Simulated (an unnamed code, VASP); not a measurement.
MgB2: VASP and the unnamed code over several settings

```
Mg B
1.0
     3.04331    0.00000    0.00000
    -1.52165    2.63558    0.00000
     0.00000    0.00000    3.47539
Mg B
1 2
Direct
  0.00000 0.00000 0.00000
  0.66667 0.33333 0.50000
  0.33333 0.66667 0.50000
```

Change from the starting cell: volume scaled by 0.96.

Single points on this cell with VASP 6.6.1 and the unnamed code. Each row is one pair of runs. Alike in all rows: spin: off; k mesh: 10 × 10 × 8; smearing: fermi-dirac, width 0.05 eV; VASP's potentials, cutoff: VASP PAW PBE potentials, release 64 (Mg, B), 520 eV.

| level | unnamed code's potentials, cutoff | gap on the k mesh at the Fermi level (eV), VASP | gap on the k mesh at the Fermi level (eV), the unnamed code | pressure (GPa), VASP | pressure (GPa), the unnamed code | largest component of the traceless stress (GPa), VASP | largest component of the traceless stress (GPa), the unnamed code |
| --- | --- | --- | --- | --- | --- | --- | --- |
| PBE | unnamed-code PAW, 420 eV | none | none | 5.4 | 5.6 | 1.77 | 1.64 |
| PBE | PseudoDojo stringent (PBE files), 1143 eV | none | none | 5.4 | 5.6 | 1.77 | 1.53 |
| PBEsol | unnamed-code PAW, 420 eV | none | none | 3.4 | 3.3 | 1.92 | 1.78 |

Pressure (GPa): the two programs differ by at most 0.24; largest component of the traceless stress (GPa): the two programs differ by at most 0.239.

A gap of «none» marks a metal or a gap that the smearing closes.

Caveats: the PAW data sets were made with another functional, which shifts forces and pressure a little (VASP); the PAW data sets come from PBE, with cores solved anew for the run's functional, which leaves a small shift of forces and pressure (unnamed code).

Wall times: PBE single point in the unnamed code (2 runs), 1.3 to 1.5 s each on 1 to 2 threads; PBEsol single point in the unnamed code, 1.6 s on one thread. They ran on various Intel Xeon processors. The hosts were shared, and the unnamed code was a development build.
